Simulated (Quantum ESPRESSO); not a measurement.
# SnS under changes of volume

One of the cells (24.192 Å³/atom); the others are scaled copies at fixed shape and fractional positions:

```
CELL_PARAMETERS angstrom
11.20000 0.00000 0.00000
0.00000 3.98700 0.00000
0.00000 0.00000 4.33400
ATOMIC_POSITIONS crystal
Sn 0.88060 0.75000 0.88020
Sn 0.61940 0.25000 0.38020
Sn 0.38060 0.75000 0.61980
Sn 0.11940 0.25000 0.11980
S 0.14920 0.75000 0.52070
S 0.35080 0.25000 0.02070
S 0.64920 0.75000 0.97930
S 0.85080 0.25000 0.47930
```

| Quantity | Value |
| --- | --- |
| Program | Quantum ESPRESSO 7.5 |
| Functional | PBEsol |
| Potentials or basis | GBRV 1.5 PBEsol |
| Cutoff | 925 eV |
| Density cutoff | 7401 eV |
| k mesh | 2 × 4 × 3 |
| Occupations | fermi-dirac, width 0.05 eV |
| Spin | no spin polarisation |

```tsv
volume (Å³/atom)	energy over the lowest point (meV/atom)	pressure (GPa)	gap on the mesh (eV)
22.740	?	?	?
23.224	2.98	1.6	0.86
23.708	0.00	0.2	0.92
24.192	0.90	-1.0	0.97
24.675	5.29	-2.1	1.02
25.159	12.82	-3.1	1.06
25.643	23.14	-4.0	1.10
```

Question: What does the run at 22.740 Å³/atom give?

Answer: Energy over the lowest point 10.30 meV/atom; pressure 3.1 GPa; gap on the mesh 0.80 eV.

Worked out: A Birch-Murnaghan fit of order 3 (a polynomial in V^(-2/3)) to the other rows has its minimum at 23.83 Å³/atom with B0 = V·E''(V) = 62 GPa and B' = 4.4 at fixed shape and positions, which overstates the stiffness. It gives 10.32 meV/atom at 22.740 Å³/atom, against the run's 10.30, and -dE/dV = 3.2 GPa, against 3.1. A straight line through the other rows of the gap, of slope 2.41 eV per unit of ln V, extrapolates to 0.82 eV, against the run's 0.80.

Energies are extrapolated to zero smearing.

Caveats: all runs use coarse meshes; spin-orbit coupling is left out, which moves the levels of the heavy elements; an odd mesh through Γ misses points on the zone boundary, where band edges often lie.

Cost: 7 timed runs behind this (PBEsol single point; inputs of 8 atoms) needed 3.9 to 4.6 min of wall time each (median 4.1 min), on 2 MPI ranks of Arm Neoverse N1. Launch command: `OMP_NUM_THREADS=1 mpirun -n 2 pw.x -in pw.in > pw.out`. The hosts were shared with other jobs.
